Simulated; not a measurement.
A plane-wave DFT run (scalar-relativistic PAW potentials unless the input names others): input and command.

```yaml
crystal:
  lattice:
    - [-1.3870479008, 2.3156271067, 2.6927499389]
    - [1.3870479008, -2.3156271067, 2.6927499389]
    - [1.3870479008, 2.3156271067, -2.6927499389]
  atoms:
    - { symbol: Cr, position: [0.0, 0.0, 0.0] }
    - { symbol: B, position: [0.8523587418, 0.6571396801, 0.1952190617] }
    - { symbol: B, position: [0.1476412582, 0.3428603199, 0.8047809383] }
    - { symbol: B, position: [0.5380793816, 0.3428603199, 0.1952190617] }
    - { symbol: B, position: [0.4619206184, 0.6571396801, 0.8047809383] }
basis:
  ecutwfc: 500
kpoints:
  mp_grid: { grid: [14, 14, 14], kspacing: 0.3 }
hamiltonian:
  xc: r2scan
scf:
  occupations: { method: gaussian, width: 0.1 }
  max_iter: 80
output:
  forces: true
  eigenvalues: true
  stress: true
```

```bash
dft run input.yaml --threads 1 --pin off --max-ram 2560MiB --backend cpu --events-out ev --progress --plain --runs-dir out
```

Q: What will the program do with this input?

A: The program refuses it, because of a mesh typed together with a spacing (kpoints.mp_grid.kspacing: not typed → 0.3). Without that key it is accepted.

Abridged log:
```
Error: invalid value for `kpoints.mp_grid.kspacing`: mutually exclusive with `grid` — set one or the other
```